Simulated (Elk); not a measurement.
## MgTe in Elk: the effect of functional

MgTe:

```
CELL_PARAMETERS angstrom
0.00000 2.97240 2.97240
2.97240 0.00000 2.97240
2.97240 2.97240 0.00000
ATOMIC_POSITIONS crystal
Te 0.50000 0.50000 0.50000
Mg 0.00000 0.00000 0.00000
```

The cell comes from a database or a generator and needn't be the stable form of this composition.

Alike in all runs:

| Property | Result |
| --- | --- |
| Program | Elk 11.2.3 (patched build) |
| Task | band structure |
| Potentials or basis | APW+lo |
| rgkmax | 8 |
| k mesh | 8 × 8 × 8 |
| Occupations | fermi-dirac, width 0.05 eV |
| Spin | no spin polarisation |

```csv
functional,gap on the mesh (eV)
LDA,0.36
PBEsol,0.44
TB-mBJ,?
```

Task: What does the run with functional TB-mBJ give?

Result: gap on the mesh 1.23 eV.

Caveats: spin-orbit coupling is left out, which moves the levels of the heavy elements; some core charge leaks from the spheres; this is a model potential without an energy functional, so only levels have meaning (some runs).

Runs at the PBE level aren't shown here.

Wall times with 2 atoms in the input: PBEsol band structure, 24 s; LDA band structure, 25 s; TB-mBJ band structure, 3.2 min. They ran on 2 threads of Arm Neoverse N1. Launch command: `OMP_NUM_THREADS=2 elk`. Each time covers all that its run computed. The hosts were shared with other jobs.
